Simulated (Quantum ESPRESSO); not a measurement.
EuZn2P2 under changes of volume

One of the cells (19.771 Å³/atom); the others are scaled copies at fixed shape and fractional positions:

```
CELL_PARAMETERS angstrom
4.06419 0.00000 0.00000
-2.03209 3.51969 0.00000
0.00000 0.00000 6.91073
ATOMIC_POSITIONS crystal
Eu 0.00000 0.00000 0.00000
Zn 0.33333 0.66667 0.63406
Zn 0.66667 0.33333 0.36594
P 0.33333 0.66667 0.27023
P 0.66667 0.33333 0.72977
```

The cell is a database's computed one.

| Property | Result |
| --- | --- |
| Program | Quantum ESPRESSO 7.5 |
| Functional | PBEsol |
| Potentials or basis | SSSP 1.3 efficiency PBE |
| Cutoff | 748 eV |
| Density cutoff | 5987 eV |
| k mesh | 8 × 8 × 4 |
| Occupations | fermi-dirac, width 0.05 eV |
| Spin | collinear spin, ferromagnetic start |
| Starting moments | [7.0, 0.0, 0.0, 0.0, 0.0] μB |

| volume (Å³/atom) | energy over the lowest point (meV/atom) | pressure (GPa) | largest force (eV/Å) |
| --- | --- | --- | --- |
| 18.585 | 1.31 | 1.4 | 0.364 |
| 18.980 | 0.00 | -0.4 | 0.291 |
| 19.376 | 2.74 | -1.9 | 0.225 |
| 19.771 | 9.08 | -3.3 | 0.163 |
| 20.167 | 18.63 | -4.5 | 0.107 |
| 20.562 | 31.02 | -5.6 | 0.055 |
| 20.957 | ? | ? | ? |

Question: What does the run at 20.957 Å³/atom give?

Answer: Energy over the lowest point 45.91 meV/atom; pressure -6.6 GPa; largest force 0.018 eV/Å.

Worked out: A Birch-Murnaghan fit of order 3 (a polynomial in V^(-2/3)) to the other rows has its minimum at 18.90 Å³/atom with B0 = V·E''(V) = 80 GPa and B' = 4.6 at fixed shape and positions, which overstates the stiffness. It gives 45.94 meV/atom at 20.957 Å³/atom, against the run's 45.91, and -dE/dV = -6.5 GPa, against -6.6.

Energies are extrapolated to zero smearing.

Caveats: the potentials were made for another functional, which shifts forces and pressure; a cell with one magnetic atom can't hold antiferromagnetic order, which such compounds often take; without U or exact exchange the f levels are misplaced, which can close gaps and shift moments and volumes.

Cost: 7 timed runs behind this (PBEsol single point; inputs of 5 atoms) needed 4.8 to 7.1 min of wall time each (median 5.5 min), on 2 MPI ranks of Arm Neoverse V1. Launch command: `OMP_NUM_THREADS=1 mpirun -n 2 pw.x -nk 2 -in pw.in > pw.out`. The hosts were shared, so the times are rough.
